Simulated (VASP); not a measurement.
The system is Li3AlH6.

```
Li Al H
1.0
     4.00850    2.31431    3.15167
    -4.00850    2.31431    3.15167
     0.00000   -4.62862    3.15167
Li Al H
6 2 12
Direct
  0.25102 0.43258 0.93868
  0.93868 0.25102 0.43258
  0.43258 0.93868 0.25102
  0.74898 0.56742 0.06132
  0.06132 0.74898 0.56742
  0.56742 0.06132 0.74898
  0.50000 0.50000 0.50000
  0.00000 0.00000 0.00000
  0.29543 0.08941 0.95127
  0.95127 0.29543 0.08941
  0.08941 0.95127 0.29543
  0.70457 0.91059 0.04873
  0.04873 0.70457 0.91059
  0.91059 0.04873 0.70457
  0.20433 0.42735 0.56877
  0.56877 0.20433 0.42735
  0.42735 0.56877 0.20433
  0.79567 0.57265 0.43123
  0.43123 0.79567 0.57265
  0.57265 0.43123 0.79567
```

The cell comes from a database or a generator and needn't be the stable form of this composition.

Base run:

```yaml
Program: VASP 6.6.1
Functional: r2SCAN
Potentials_or_basis: VASP PAW PBE potentials, release 64 (Li_sv, Al, H)
Cutoff: 520 eV
k_mesh: 5 × 5 × 5
Occupations: fermi-dirac, width 0.02 eV
Spin: no spin polarisation
```

Its results: band gap on the k mesh 4.33 eV, indirect (least direct gap 4.44 eV); largest force 0.108 eV/Å.

Task: The run is repeated on the same cell with these changes: functional from r2SCAN to PBE; further incar settings from LREAL = Auto; ALGO = Normal; EDIFF = 1e-08; NBANDS = 34 to LREAL = Auto; ALGO = Fast; EDIFF = 1e-07; NBANDS = 34. What comes out?

Result: Band gap on the k mesh 3.66 eV, indirect (least direct gap 3.90 eV); largest force 0.005 eV/Å.

Caveats: an odd mesh through Γ misses points on the zone boundary, where band edges often lie; the PAW data sets were made with another functional, which shifts forces and pressure a little (some runs).

Of two timed runs behind this (inputs of 20 atoms), the shorter took 8.6 min of wall time and the longer 12 min, on one MPI rank of Intel Xeon Platinum 8488C (Sapphire Rapids). For example: PBE single point, 8.6 min. Launch command: `mpirun -np 1 vasp_std > vasp.out`. The hosts were shared with other jobs.
